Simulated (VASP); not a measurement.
# VIr (P4/mmm) in VASP: single point with LDA

Aim: the single point of VIr with LDA.

All numbers are computed with VASP 6.6.1; they aren't measurements. Logs are shortened: lines on timing, memory, paths and dates and some standing lists are left out, and cuts for length are marked.

## 1. The cell of the first run

The structure is tetragonal, space group P4/mmm (No. 123). Conventional cell: a = 2.697 Å, b = 2.697 Å, c = 3.623 Å, α = 90.00°, β = 90.00°, γ = 90.00°. Around V (site symmetry 4/mmm) lie 8 Ir at 2.63 Å and 4 V at 2.70 Å. Around Ir (site symmetry 4/mmm) lie 8 V at 2.63 Å and 4 Ir at 2.70 Å.

## 2. Single point, LDA, collinear spin, typed start

INCAR reads:

```
SYSTEM = VIr
PREC = Accurate
ENCUT = 520
EDIFF = 1E-7
ISMEAR = -1
SIGMA = 0.05
LREAL = .FALSE.
LASPH = .TRUE.
NELM = 150
ALGO = Fast
ISIF = 2
LWAVE = .FALSE.
LCHARG = .TRUE.
ISPIN = 2
MAGMOM = 1.5 0
LORBIT = 11
LMAXMIX = 4
GGA = CA
LELF = .TRUE.
LVHAR = .TRUE.
NBANDS = 22
```

KPOINTS reads:

```
regular mesh
0
G
  12 12 9
  0 0 0
```

POSCAR reads:

```
VIr
1.0
    2.6969772834      0.0000000000      0.0000000000
    0.0000000000      2.6969772834      0.0000000000
    0.0000000000      0.0000000000      3.6228064303
V Ir
1 1
Direct
    0.5000000000      0.5000000000      0.5000000000
    0.0000000000      0.0000000000      0.0000000000
```

Potentials or basis: VASP PAW LDA potentials, release 64 (V_sv, Ir).

The run is started by

```console
$ cat potpaw_LDA.64/V_sv/POTCAR potpaw_LDA.64/Ir/POTCAR > POTCAR
$ mpirun -np 1 vasp_std > vasp.out
```

OUTCAR:

```text
SYSTEM = VIr
   PREC = Accurate
   ENCUT = 520
   EDIFF = 1E-7
   ISMEAR = -1
   LREAL = .FALSE.
   LASPH = .TRUE.
   NELM = 150
   ISIF = 2
   ISPIN = 2
   LORBIT = 11
   GGA = CA

 ion  position               nearest neighbor table
   1  0.500  0.500  0.500-   2 2.63   2 2.63   2 2.63   2 2.63   2 2.63   2 2.63   2 2.63   2 2.63

   2  0.000  0.000  0.000-   1 2.63   1 2.63   1 2.63   1 2.63   1 2.63   1 2.63   1 2.63   1 2.63

  LATTYP: Found a simple tetragonal cell.
 ALAT       =     2.6969772834
 C/A-ratio  =     1.3432839989

  Lattice vectors:

 A1 = (   2.6969772834,   0.0000000000,   0.0000000000)
 A2 = (   0.0000000000,   2.6969772834,   0.0000000000)
 A3 = (   0.0000000000,   0.0000000000,   3.6228064303)

Analysis of symmetry for initial positions (statically):
=====================================================================
 Subroutine PRICEL returns:
 Original cell was already a primitive cell.

 Routine SETGRP: Setting up the symmetry group for a
 simple tetragonal supercell.

 Subroutine GETGRP returns: Found 16 space group operations
 (whereof 16 operations were pure point group operations)
 out of a pool of 16 trial point group operations.

The static configuration has the point symmetry D_4h.

Analysis of symmetry for dynamics (positions and initial velocities):
=====================================================================
 Subroutine PRICEL returns:
 Original cell was already a primitive cell.

 Routine SETGRP: Setting up the symmetry group for a
 simple tetragonal supercell.

 Subroutine GETGRP returns: Found 16 space group operations
 (whereof 16 operations were pure point group operations)
 out of a pool of 16 trial point group operations.

The dynamic configuration has the point symmetry D_4h.

Analysis of structural, dynamic, and magnetic symmetry:
=====================================================================
 Subroutine PRICEL returns:
 Original cell was already a primitive cell.

 Routine SETGRP: Setting up the symmetry group for a
 simple tetragonal supercell.

 Subroutine GETGRP returns: Found 16 space group operations
 (whereof 16 operations were pure point group operations)
 out of a pool of 16 trial point group operations.

The overall configuration has the point symmetry D_4h.

 Subroutine INISYM returns: Found 16 space group operations
 (whereof 16 operations are pure point group operations),
 and found     1 'primitive' translations

----------------------------------------------------------------------------------------

                                     Primitive cell

  volume of cell :      26.3512

  direct lattice vectors                    reciprocal lattice vectors
     2.696977283  0.000000000  0.000000000     0.370785474  0.000000000  0.000000000
     0.000000000  2.696977283  0.000000000     0.000000000  0.370785474  0.000000000
     0.000000000  0.000000000  3.622806430     0.000000000  0.000000000  0.276029100

  length of vectors
     2.696977283  2.696977283  3.622806430     0.370785474  0.370785474  0.276029100

  position of ions in fractional coordinates (direct lattice)
     0.500000000  0.500000000  0.500000000
     0.000000000  0.000000000  0.000000000

  ion indices of the primitive-cell ions
   primitive index   ion index
                 1           1
                 2           2

----------------------------------------------------------------------------------------

 KPOINTS: regular mesh

Automatic generation of k-mesh.
 Grid dimensions read from file:
 generate k-points for:   12   12    9

 Generating k-lattice:

  Cartesian coordinates                     Fractional coordinates (reciprocal lattice)
     0.030898789  0.000000000  0.000000000     0.083333333  0.000000000  0.000000000
     0.000000000  0.030898789  0.000000000     0.000000000  0.083333333  0.000000000
     0.000000000  0.000000000  0.030669900     0.000000000  0.000000000  0.111111111

  Length of vectors
     0.030898789  0.030898789  0.030669900

  Shift w.r.t. Gamma in fractional coordinates (k-lattice)
     0.000000000  0.000000000  0.000000000

 Subroutine IBZKPT returns following result:
 ===========================================

 Found    140 irreducible k-points:

 Following reciprocal coordinates:
            Coordinates               Weight
  0.000000  0.000000  0.000000      1.000000
  0.083333  0.000000  0.000000      4.000000
  0.166667  0.000000  0.000000      4.000000
  0.250000  0.000000  0.000000      4.000000
  0.333333  0.000000  0.000000      4.000000
  0.416667  0.000000  0.000000      4.000000
[... 16 lines left out ...]
  0.333333  0.333333  0.000000      4.000000
  0.416667  0.333333  0.000000      8.000000
 [... further k-points ...]
   k-points           NKPTS =    140   k-points in BZ     NKDIM =    140   number of bands    NBANDS=     22
   number of dos      NEDOS =    301   number of ions     NIONS =      2
   total plane-waves  NPLWV =  11200
   dimension x,y,z NGX =    20 NGY =   20 NGZ =   28
   dimension x,y,z NGXF=    40 NGYF=   40 NGZF=   56
   ions per type =               1   1
   NGX,Y,Z   is equivalent  to a cutoff of  12.33, 12.33, 12.85 a.u.
   NGXF,Y,Z  is equivalent  to a cutoff of  24.66, 24.66, 25.70 a.u.
 SYSTEM =  VIr
   PREC   = accura    normal or accurate (medium, high low for compatibility)
   ISTART =      0    job   : 0-new  1-cont  2-samecut
   ICHARG =      2    charge: 1-file 2-atom 10-const
   ISPIN  =      2    spin polarized calculation?
   LNONCOLLINEAR =      F non collinear calculations
   LSORBIT =      F    spin-orbit coupling
   LASPH  =      T    aspherical Exc in radial PAW
   ENCUT  =  520.0 eV  38.22 Ry    6.18 a.u.   5.01  5.01  6.74*2*pi/ulx,y,z
   NELM   =    150;   NELMIN=  2; NELMDL= -5     # of ELM steps
   EDIFF  = 0.1E-06   stopping-criterion for ELM
   LREAL  =      F    real-space projection
   EDIFFG = 0.1E-05   stopping-criterion for IOM
   NSW    =      0    number of steps for IOM
   IBRION =     -1    ionic relax: 0-MD 1-quasi-New 2-CG
   NFREE  =      0    steps in history (QN), initial steepest desc. (CG)
   ISIF   =      2    stress and relaxation
   ISYM   =      2    0-nonsym 1-usesym 2-fastsym
   POTIM  = 0.5000    time-step for ionic-motion
   TEBEG  =    0.0;   TEEND  =   0.0 temperature during run
   PSTRESS=    0.0 pullay stress
   NELECT =      22.0000    total number of electrons
   NUPDOWN=      -1.0000    fix difference up-down
   EMIN   =  10.00;   EMAX   =-10.00  energy-range for DOS
   EFERMI =   0.00;   METHOD = LEGACY
   ISMEAR =    -1;   SIGMA  =   0.05  broadening in eV -4-tet -1-fermi 0-gaus
   EFERMI_NEDOS =   21; number of points for ismear=-14 and -15
   IALGO  =     68    algorithm
   IMIX   =      4    mixing-type and parameters
     AMIX     =   0.40;   BMIX     =  1.00
     AMIX_MAG =   1.60;   BMIX_MAG =  1.00
  volume/ion in A,a.u.               =      13.18        88.91
  Fermi-wavevector in a.u.,A,eV,Ry     =   1.541520  2.913050 32.331304  2.376284
  Thomas-Fermi vector in A             =   2.647454
   LORBIT       =     11    0 simple, 1 ext, 2 COOP (PROOUT), +10 PAW based schemes
   GGA     = CA    functional components
   LHFCALC =     F    Hartree Fock is set to
   AEXX    =    0.0000 exact exchange contribution
   IVDW    =     0    specifies the selected vdW correction
   LEPSILON=     F    determine dielectric tensor
   LRPA    =     F    only Hartree local field effects (RPA)
 spin polarized calculation
 RMM-DIIS sequential band-by-band and
  energy-cutoff  :      520.00
  volume of cell :       26.35
 maximum number of plane-waves:       728
   NGX = 11   NGY = 11   NGZ = 13

 number of electron      21.9999993 magnetization      -0.0004318

 number of electron      21.9999993 magnetization       0.0001011

 Free energy of the ion-electron system (eV)
  ---------------------------------------------------
  ext. energy  EPLUGINS =         0.00000000
  ---------------------------------------------------
  free energy    TOTEN  =       -21.28418193 eV

  energy without entropy =      -21.26776295  energy(sigma->0) =      -21.27597244

 E-fermi :  10.5251     XC(G=0): -13.9723

 val. band max:       10.5248445696   @ k =   0.2500   0.0833   0.1111
 cond. band min:      10.5467601961   @ k =   0.5000   0.4167   0.2222
 fundamental gap:      0.0219156265
 Fermi energy:        10.5251206863

 spin component 1

 k-point     1 :       0.0000    0.0000    0.0000
  band No.  band energies     occupation
      1     -52.9854      1.00000
      2     -27.3311      1.00000
      3     -26.9709      1.00000
      4     -26.9709      1.00000
      5       1.2201      1.00000
      6       4.3037      1.00000
[... 14 lines left out ...]
     21      32.0180      0.00000
     22      32.0382      0.00000
[... 552 lines left out ...]
  band No.  band energies     occupation
      1     -52.8871      1.00000
      2     -27.3567      1.00000
      3     -27.2644      1.00000
      4     -27.2585      1.00000
      5       4.4188      1.00000
      6       5.2186      1.00000
[... 14 lines left out ...]
     21      26.2489      0.00000
     22      26.5380      0.00000

 [... further k-points ...]

 spin component 2

 k-point     1 :       0.0000    0.0000    0.0000
  band No.  band energies     occupation
      1     -52.9854      1.00000
      2     -27.3311      1.00000
      3     -26.9709      1.00000
      4     -26.9709      1.00000
      5       1.2201      1.00000
      6       4.3037      1.00000
[... 14 lines left out ...]
     21      32.0173      0.00000
     22      32.0173      0.00000
[... 552 lines left out ...]
  band No.  band energies     occupation
      1     -52.8870      1.00000
      2     -27.3567      1.00000
      3     -27.2644      1.00000
      4     -27.2585      1.00000
      5       4.4188      1.00000
      6       5.2186      1.00000
[... 14 lines left out ...]
     21      26.2489      0.00000
     22      26.5380      0.00000

 [... further k-points ...]

------------------------ aborting loop because EDIFF is reached ----------------------------------------

  FORCE on cell =-STRESS in cart. coord.  units (eV):
  Direction    XX          YY          ZZ          XY          YZ          ZX
  --------------------------------------------------------------------------------------
  -------------------------------------------------------------------------------------
  Total        0.2475098      0.2475098      0.1909356      0.0000000      0.0000000      0.0000000
  in kB       15.0488500     15.0488500     11.6090801      0.0000000      0.0000000      0.0000000
  external PRESSURE =      13.9022600 kB  Pullay stress =       0.0000000 kB

 VOLUME and BASIS-vectors are now :
 -----------------------------------------------------------------------------
  energy-cutoff  :      520.00
  volume of cell :       26.35
      direct lattice vectors                 reciprocal lattice vectors
     2.696977283  0.000000000  0.000000000     0.370785474  0.000000000  0.000000000
     0.000000000  2.696977283  0.000000000     0.000000000  0.370785474  0.000000000
     0.000000000  0.000000000  3.622806430     0.000000000  0.000000000  0.276029100

 POSITION                                       TOTAL-FORCE (eV/Angst)
 -----------------------------------------------------------------------------------
      1.34849      1.34849      1.81140         0.000000      0.000000      0.000000
      0.00000      0.00000      0.00000         0.000000      0.000000      0.000000
 -----------------------------------------------------------------------------------
    total drift:                               -0.000000      0.000000      0.000000

  FREE ENERGIE OF THE ION-ELECTRON SYSTEM (eV)
  ---------------------------------------------------
  free  energy   TOTEN  =       -21.2841819281 eV

  energy  without entropy=      -21.2677629510  energy(sigma->0) =      -21.27597244

 total charge

# of ion       s       p       d       tot
------------------------------------------
    1        2.321   6.266   3.088  11.675
    2        0.778   0.771   7.092   8.641
--------------------------------------------------
tot          3.099   7.037  10.180  20.316

 magnetization (x)

# of ion       s       p       d       tot
------------------------------------------
    1        0.000   0.000   0.000   0.000
    2       -0.000   0.000   0.000   0.000
--------------------------------------------------
tot         -0.000   0.000   0.000   0.000
```

Run time: 2.4 min. Hardware: 1 thread of Intel Xeon Platinum 8375C at 2.90GHz (Ice Lake), shared host; peak memory 0.23 GiB.

What came out:

```yaml
Free_energy: -21.2842 eV
Pressure: 1.4 GPa
Band_gap_on_the_k_mesh: none (metal or under the smearing width)
Net_moment: 0.00 μB per cell
Valence_electrons_inside_the_program's_atomic_spheres: V 11.68; Ir 8.64
```
